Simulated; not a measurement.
NiO2:

```xyz
6
Lattice="4.8754 0.0000 0.0000 0.0000 2.8141 0.0000 -1.6073 0.0000 4.5253" Properties=species:S:1:pos:R:3 pbc="T T T"
Ni    0.0000    0.0000    0.0000
Ni    2.4377    1.4070    0.0000
O     3.2268    0.0000    1.0453
O     0.7891    1.4070    1.0453
O     0.0413    0.0000    3.4800
O     2.4790    1.4070    3.4800
```

The cell isn't the ideal one: another cell of the same crystal, with 6 atoms.

Base run:

```yaml
Program: an electronic-structure code
Functional: r2SCAN
Potentials_or_basis: built-in PAW
Cutoff: "500 eV (not typed: the program's choice for these potentials)"
k_mesh: 4 × 7 × 4
Occupations: gaussian, width 0.05 eV
Spin: collinear spin, antiferromagnetic start
Starting_moments: "[1.0, -1.0, 0.0, 0.0, 0.0, 0.0] μB"
Hubbard_terms: Ni d U = 5 eV
```

Its results: band gap on the k mesh 0.14 eV; pressure -10.1 GPa; net moment 0.00 μB per cell; site moments Ni +0.86, -0.86; O +0.14, -0.14 μB; largest force 1.599 eV/Å.

**Question.** The run is repeated on the same cell with these changes: functional from r2SCAN to PBE; cutoff from 500 eV (not typed: the program's choice for these potentials) to 420 eV (not typed: the program's choice for these potentials); hubbard terms from Ni d U = 5 eV to Ni d U = 6 eV. What comes out?

**Answer.** Band gap on the k mesh 0.88 eV; pressure -8.9 GPa; net moment 0.00 μB per cell; site moments Ni +0.14, -0.14; O +0.02, -0.02 μB; largest force 1.583 eV/Å.

Several settings changed at once, so the effect can't be laid on one alone.

Caveats: the magnetic or orbital state may not be the lowest; odd divisions of the mesh miss points on the zone boundary, where band edges often lie, so the gap on the mesh can be too wide; forces of over 1 eV/Å show positions far from the minimum, so gaps and moduli don't describe the material at rest; the PAW data sets come from PBE, with cores solved anew for the run's functional, which leaves a small shift of forces and pressure (some runs).

A k mesh can miss the band edges.

Wall time of the runs with 6 atoms in the input: PBE+U single point, 8.8 s; r2SCAN+U single point, 31 s. They ran on 2 threads of Arm Neoverse V2. Launch command: `dft run input.yaml --threads 2 --pin off --max-ram 5632MiB --backend cpu --events-out ev --progress --plain --runs-dir out`. Each time covers all that its run computed. The hosts were shared with other jobs. The program was a development build.
